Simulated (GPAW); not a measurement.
The system is Au.

```xyz
1
Lattice="0.0000 2.0350 2.0350 2.0350 0.0000 2.0350 2.0350 2.0350 0.0000" Properties=species:S:1:pos:R:3 pbc="T T T"
Au    0.0000    0.0000    0.0000
```

```yaml
Program: GPAW 26.7.0
Task: relaxation of cell and atoms
Functional: PBE
Dispersion: D3(BJ)
Potentials_or_basis: GPAW PAW data sets (gpaw-data 1.2.1)
Cutoff: 600 eV
Basis: pw
k_mesh: 11 × 11 × 11
Occupations: fermi-dirac, width 0.05 eV
Spin: no spin polarisation
```

At the start: pressure 6.7 GPa; volume 16.85 Å³/atom.

Task: How do energy, volume and symmetry change on relaxing?

Result: Over 3 steps the energy falls by 13.1 meV/atom and the volume is 17.48 Å³/atom (+3.7 %); space group Fm-3m (No. 225, to 0.05 Å).

The path:
```tsv
step	energy change (eV)	largest force (eV/Å)	pressure (GPa)	volume (Å³)
1	0.0000	0.0000	6.67	16.85
2	-0.0126	0.0000	1.13	17.37
3	-0.0131	0.0000	0.08	17.48
```

Final structure:
```cif
data_structure
_symmetry_space_group_name_H-M 'P 1'
_symmetry_Int_Tables_number 1
_cell_length_a 2.9131
_cell_length_b 2.9131
_cell_length_c 2.9131
_cell_angle_alpha 60.000
_cell_angle_beta 60.000
_cell_angle_gamma 60.000
_cell_volume 17.48
loop_
_atom_site_label
_atom_site_type_symbol
_atom_site_fract_x
_atom_site_fract_y
_atom_site_fract_z
_atom_site_occupancy
Au1 Au 0.00000 0.00000 0.00000 1
```

Caveat: with this Au data set, volumes or pressures lay over 1.5 % or 2 GPa off other programs in two to four cells of ten; the real-space grid changes only in steps as the cell moves; pairwise dispersion overbinds metals, which lowers pressure and volume.

Run time: the PBE+D3(BJ) cell relaxation behind this took 32 s on one thread of Arm Neoverse V1. The host was shared with other jobs, which can slow a run.
